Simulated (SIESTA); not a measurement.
Crystal: CaCl2 (Hydrophilite).

```
Ca Cl
1.0
     6.24000    0.00000    0.00000
     0.00000    6.43000    0.00000
     0.00000    0.00000    4.20000
Ca Cl
2 4
Direct
  0.50000 0.50000 0.50000
  0.00000 0.00000 0.00000
  0.22500 0.82500 0.50000
  0.77500 0.17500 0.50000
  0.72500 0.67500 0.00000
  0.27500 0.32500 0.00000
```

Base run:

* Program: SIESTA 5.4.2
* Functional: LDA
* Potentials or basis: PseudoDojo 0.4 standard (LDA files)
* Basis: DZP (energy shift 0.003 Ry; two zetas on semicore shells; d shell added on Ca)
* Grid cutoff: 800 Ry
* Energy shift: 0.003 Ry
* k mesh: 5 × 4 × 6
* Occupations: fermi-dirac, width 0.05 eV
* Spin: no spin polarisation

Its results: band gap on the k mesh 5.05 eV, direct; pressure -2.8 GPa; largest force 0.244 eV/Å.

The run is repeated on the same cell with these changes: functional from LDA to PBEsol; potentials or basis from PseudoDojo 0.4 standard (LDA files) to PseudoDojo 0.4 standard (PBEsol files). What comes out?

Band gap on the k mesh 5.20 eV, direct; pressure -0.9 GPa; largest force 0.229 eV/Å.

Caveats: the basis of atomic orbitals isn't converged, which shifts pressures, moduli and gaps.

Wall-clock times with 6 atoms in the input: LDA band structure, 63 s; PBEsol band structure, 68 s. They ran on one thread of Arm Neoverse V2. Launch command: `siesta CaCl2.fdf > CaCl2.out 2>&1`. This isn't a like-for-like benchmark. The hosts were shared with other jobs.
